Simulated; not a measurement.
From the elastic tensor of MgTe to moduli and sound speeds

Level of theory: DFT PBE, scalar-relativistic, plane waves, PAW. Plane waves to 420 eV; Γ-centred k mesh 12×12×12; fixed occupations. No spin polarisation.

Space group Fm-3m (No. 225), cubic, a = 5.975 Å. Mg is surrounded by 6 Te at 2.99 Å; Te has 6 Mg at 2.99 Å.

It was relaxed at this level from a Materials Project cell. Spin–orbit coupling is left out, which matters for heavy elements.

Relaxed-ion constants (GPa, on the Cartesian axes of the calculation):
C11 = 88.7, C12 = 24.9, C13 = 24.9, C22 = 88.7, C23 = 24.9, C33 = 88.7, C44 = 29.9, C55 = 29.9, C66 = 29.9 GPa; the others vanish.

Density 4.729 g/cm³; 2 atoms in 53.33 Å³.

With S = C⁻¹: B_V = (C11+C22+C33+2(C12+C13+C23))/9, G_V = (C11+C22+C33−C12−C13−C23+3(C44+C55+C66))/15, 1/B_R = S11+S22+S33+2(S12+S13+S23), 15/G_R = 4(S11+S22+S33−S12−S13−S23)+3(S44+S55+S66); Hill is their mean. Then v_l = √((B+4G/3)/ρ), v_t = √(G/ρ), v_m = [(2/v_t³+1/v_l³)/3]^(−1/3) and Θ = (ħ/k_B)·v_m·(6π²n/V)^(1/3) for n atoms in the volume V; E = 9BG/(3B+G), ν = (3B−2G)/(2(3B+G)) and A^U = 5G_V/G_R + B_V/B_R − 6.

```
Bulk modulus, Voigt / Reuss / Hill          : 46.2 / 46.2 / 46.2 GPa
Shear modulus, Voigt / Reuss / Hill         : 30.7 / 30.7 / 30.7 GPa
Young's modulus                             : 75 GPa
Poisson ratio                               : 0.228
Pugh ratio B/G                              : 1.50 (under 1.75, the rule of thumb for brittle)
Universal anisotropy index                  : 0.01
Longitudinal and transverse sound speeds    : 4291 and 2547 m/s
Debye temperature from the mean sound speed : 281 K
```

The PBE elastic-constant run behind this (2 atoms in its input) took 20 s on one thread of Intel Xeon 6975P-C (Granite Rapids), with a peak memory of 0.54 GiB. Command: `dft run input.yaml --threads 1 --pin off --max-ram 2560MiB --backend cpu --events-out ev --progress --plain --runs-dir out`. The host was shared, and the program was a development build.
